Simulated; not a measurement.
A (110) slab of Zr₂N (P4_2/mnm (No. 136)), 8 planes, outer planes Zr (top) and Zr (bottom), with 14 atoms (Zr10N4) in a surface cell of A = 24.854 Å², as cut from the bulk:

```yaml
crystal:
  lattice:
    - [3.27262, 0.00000, 0.00000]
    - [0.00000, 7.59440, 0.00000]
    - [0.00000, 0.00000, 23.29691]
  atoms:
    - { symbol: Zr, position: [0.00000, 0.50000, 0.32193] }
    - { symbol: Zr, position: [0.00000, 0.00000, 0.35209] }
    - { symbol: Zr, position: [0.50000, 0.70375, 0.41850] }
    - { symbol: Zr, position: [0.50000, 0.29625, 0.41850] }
    - { symbol: N, position: [0.00000, 0.50000, 0.41850] }
    - { symbol: N, position: [0.50000, 0.00000, 0.41850] }
    - { symbol: Zr, position: [0.00000, 0.00000, 0.48492] }
    - { symbol: Zr, position: [0.00000, 0.50000, 0.51508] }
    - { symbol: Zr, position: [0.50000, 0.20375, 0.58150] }
    - { symbol: Zr, position: [0.50000, 0.79625, 0.58150] }
    - { symbol: N, position: [0.00000, 0.00000, 0.58150] }
    - { symbol: N, position: [0.50000, 0.50000, 0.58150] }
    - { symbol: Zr, position: [0.00000, 0.50000, 0.64791] }
    - { symbol: Zr, position: [0.00000, 0.00000, 0.67807] }
```

Theory: DFT PBEsol, scalar-relativistic, plane waves, PAW. Plane waves to 420 eV, a k mesh through Γ of 11×5×1 on the computed 14-atom cell and Gaussian smearing (0.10 eV); no spin polarisation. The cell repeats along c with a dipole correction in the vacuum.

The relaxed slab holds 4 formula units of Zr$_{2}$N and 2 further Zr. Against those formula units in the bulk and the further Zr in its standard state it lies 5.843 eV higher. The formation energy of Zr$_{2}$N from the standard states is -4.141 eV a formula unit (uncorrected, no zero-point or thermal terms).

Q: Over what range can the chemical potential of Zr vary, and what is the surface energy at both ends?

A: In contact with the bulk, 2μ(Zr) + μ(N) is fixed. With Δμ counted from the standard states, Δμ(Zr) ≤ 0 keeps elemental Zr from forming, and Δμ(N) ≤ 0 requires Δμ(Zr) ≥ ΔH/2 = -2.071 eV. Other compounds of Zr and N can narrow this range. Then γ, the mean of both faces, = [5.843 eV − 2.00·Δμ(Zr)]/(2A). At the Zr-rich end (Δμ = 0): 5.843/(2 × 24.854) × 16.02 = 1.88 J/m². At the Zr-poor end: (5.843 + 4.142)/(2 × 24.854) × 16.02 = 3.22 J/m².

Q: How does its energy depend on growth conditions?

A: It carries an excess of Zr, so its energy falls by 0.64 J/m² for each eV that μ(Zr) rises: Zr-rich conditions lower it; whether it appears depends on the other terminations.

The two faces of the cut slab are related by symmetry, so the mean surface energy applies to each. Each carries one Zr beyond the stoichiometric termination, sitting directly above a nitrogen of the mixed plane. In the cut geometry this cap completes the octahedron of Zr around that nitrogen, and the missing Zr–N bonds are all on the metal side. The outer Zr atoms are left with d electrons that can partly rebond among themselves, which probably helps keep the cost to 1.88 J/m² when Zr is plentiful. The rise to 3.22 J/m² reflects the price of supplying the extra metal, not a change in surface bonding.

That upper value is probably out of reach in equilibrium: rocksalt ZrN is very strongly bound and should form well before the Zr-poor limit. At the other end, α-Zr dissolves much nitrogen, so the real partner phase is a nitrogen-bearing solid solution rather than the pure metal. Where Zr₂N can be kept, the lower part of the calculated range is therefore likely the more relevant one.

Time and hardware: 6 of the runs behind this (inputs of 2 to 14 atoms) took 1.2 s to 9 min of wall time each (median 38 s), on 1 to 4 threads of Arm Neoverse V1 or virtual AMD Turin (Zen 5), where recorded. Among them: PBEsol cell relaxation (6 atoms), 59 s on 2 threads; PBEsol single point (2 runs, 6 to 14 atoms), 18 s to 2.3 min each on one thread; PBEsol relaxation (14 atoms), 9 min on one thread. Launch command of the longest: `dft run input.yaml --threads 1 --pin off --max-ram 2560MiB --backend cpu --events-out ev --progress --plain --runs-dir out`. This isn't a like-for-like benchmark. Some hosts were shared, and the program was a development build.
